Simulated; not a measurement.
Write the native input for the program that does the following.

```yaml
Task: relaxation of cell and atoms
Functional: revPBE
Potentials_or_basis: built-in PAW
Cutoff: "420 eV (not typed: the program's choice for these potentials)"
k_mesh: 8 × 8 × 8
Occupations: fermi-dirac, width 0.05 eV
Spin: no spin polarisation
```

The system is HgS.

```
Hg S
1.0
     0.00000    2.92585    2.92585
     2.92585    0.00000    2.92585
     2.92585    2.92585    0.00000
Hg S
1 1
Direct
  0.00000 0.00000 0.00000
  0.75000 0.75000 0.75000
```

Measurements of this composition are mostly on another form, of space group No. 152.

One way to write it, as run:

input.yaml

```yaml
crystal:
  lattice:
    - [0.0, 2.92585, 2.92585]
    - [2.92585, 0.0, 2.92585]
    - [2.92585, 2.92585, 0.0]
  atoms:
    - { symbol: Hg, position: [0.0, 0.0, 0.0] }
    - { symbol: S, position: [0.75, 0.75, 0.75] }
hamiltonian:
  xc: revpbe
  pseudopotentials: { kind: paw }
kpoints:
  mp_grid: { grid: [8, 8, 8] }
scf:
  occupations: { method: fermi_dirac, width: 0.05 }
output:
  forces: true
  stress: true
  write_density: true
  write_potential: true
  elf: true
  volumetric_format: npy
relax:
  f_tol: 0.01
  max_steps: 40
  cell: { stress_tol: 0.05 }
```

Potentials or basis: built-in PAW.

Launch:

```console
$ dft run input.yaml --threads 2 --pin off --max-ram 5632MiB --backend cpu --events-out ev --progress --plain --runs-dir out
```

Results of the run:

| Property | Result |
| --- | --- |
| Relaxed volume | 27.74 Å³/atom |
| Relaxed cell | a = 4.281 Å, b = 4.281 Å, c = 4.281 Å, α = 60.00°, β = 60.00°, γ = 60.00° |
| Space group after relaxing (to 0.05 Å) | F-43m (No. 216) |
| Energy gained by relaxing | 44.6 meV/atom |
| Ionic steps | 5 |
| Pressure after relaxing | 0.0 GPa |
| Band gap on the k mesh | none (metal or under the smearing width) |

Caveat: the plane-wave basis is chosen anew once the cell has moved, so the energies of steps on either side of that aren't comparable; the volume moved by +11 % from the deposited cell, more than functionals usually miss; the PAW data sets come from PBE, with cores solved anew for the run's functional, which leaves a small shift of forces and pressure.

Wall time 14 s on 2 threads of Intel(R) Xeon(R) Processor @ 2.50GHz (Skylake/Cascade Lake) (shared host), peak memory 0.38 GiB.
